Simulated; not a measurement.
# BaGaGeH: convergence with scf exx energy threshold

Crystal: BaGaGeH.

```
Ba Ge Ga H
1.0
     4.33440    0.00000    0.00000
    -2.16720    3.75370    0.00000
     0.00000    0.00000    5.18950
Ba Ge Ga H
1 1 1 1
Direct
  0.00000 0.00000 0.00000
  0.33333 0.66667 0.44370
  0.66667 0.33333 0.54320
  0.66667 0.33333 0.87300
```

- Program: an electronic-structure code
- Task: convergence study
- Functional: PBE0
- Potentials or basis: built-in PAW
- Cutoff: 420 eV (not typed: the program's choice for these potentials)
- k mesh: 4 × 4 × 3
- Occupations: gaussian, width 0.1 eV
- Spin: no spin polarisation

These are the settings of the first run; the series varies scf exx energy threshold, with any setting tied to it.

Hardware: 2 threads of Arm Neoverse V2, on a shared host.

| scf exx energy threshold | energy less the tightest run, at zero smearing (meV/atom) | SCF cycles | CPU time (s) | peak memory (GiB) |
| --- | --- | --- | --- | --- |
| 0.01 | 0.00 | 15 | 42 | 1.2 |
| 0.001 | 0.00 | 15 | 41 | 1.2 |
| 0.0001 | 0.00 | 15 | 42 | 1.2 |
| 1e-05 | 0.00 | 15 | 41 | 1.2 |
| 1e-06 | 0.00 | 15 | 41 | 1.2 |
| 1e-07 | 0.00 | 18 | 47 | 1.2 |

Against the tightest run, the energy stays within 1 meV/atom from 0.01 on. The tightest run that finished is the yardstick and may itself not be fully converged.
